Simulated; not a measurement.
**How far is PAW off for MgPd?**

```yaml
crystal:
  lattice:
    - [3.16000, 0.00000, 0.00000]
    - [0.00000, 3.16000, 0.00000]
    - [0.00000, 0.00000, 3.16000]
  atoms:
    - { symbol: Mg, position: [0.00000, 0.00000, 0.00000] }
    - { symbol: Pd, position: [0.50000, 0.50000, 0.50000] }
```

Atom numbers follow the list: Mg1, Pd2.

Conventional cell: a = 3.160 Å, b = 3.160 Å, c = 3.160 Å, α = 90.00°, β = 90.00°, γ = 90.00°. Around Mg (atom 1) lie 8 Pd at 2.74 Å. Around Pd (atom 2) lie 8 Mg at 2.74 Å.

The cell is COD entry 1538006, as deposited and not checked against the literature; nothing was relaxed.

Spin polarisation is left out, and whether a magnetic state lies lower isn't shown here.

All numbers are computed: DFT, PBE, PAW with the program's default frozen-core files, fully relativistic files with spin-orbit coupling; DFT, PBE, all-electron LAPW, Dirac equation with spin-orbit coupling.

For PAW: a Γ-centred 12×12×12 k mesh, Fermi–Dirac smearing of 0.03 eV, cutoff 420 eV, no spin polarisation. LAPW targets a basis error of 1 meV/atom. The runs share mesh, smearing and spin set-up. Plane-wave (PAW) pressures include the program's estimate of the Pulay term.

Stress and pressure are positive in compression.

Levels count from the Fermi level.

| quantity | PAW | LAPW |
| --- | --- | --- |
| pressure (GPa) | ? | ? |
| highest filled level at M (eV) | -0.146 | -0.147 |
| lowest empty level at M (eV) | 2.674 | 2.676 |
| highest filled level at R (eV) | -1.301 | -1.299 |
| lowest empty level at R (eV) | 3.143 | 3.144 |

(1) Give the missing entry: row "pressure (GPa)", column "PAW".

(2) Fill in "LAPW" for the row "pressure (GPa)".

## Answers

(1) 2.40.

(2) 2.35.

Of two timed runs behind this (inputs of 2 atoms), the shorter took 33 s of wall time and the longer 2.3 min, on one thread of Arm Neoverse V1. Launch command: `dft run input.yaml --threads 1 --pin off --max-ram 2048MiB --backend cpu --events-out ev --progress --plain --runs-dir out`. The hosts were shared with other jobs. The program was a development build.
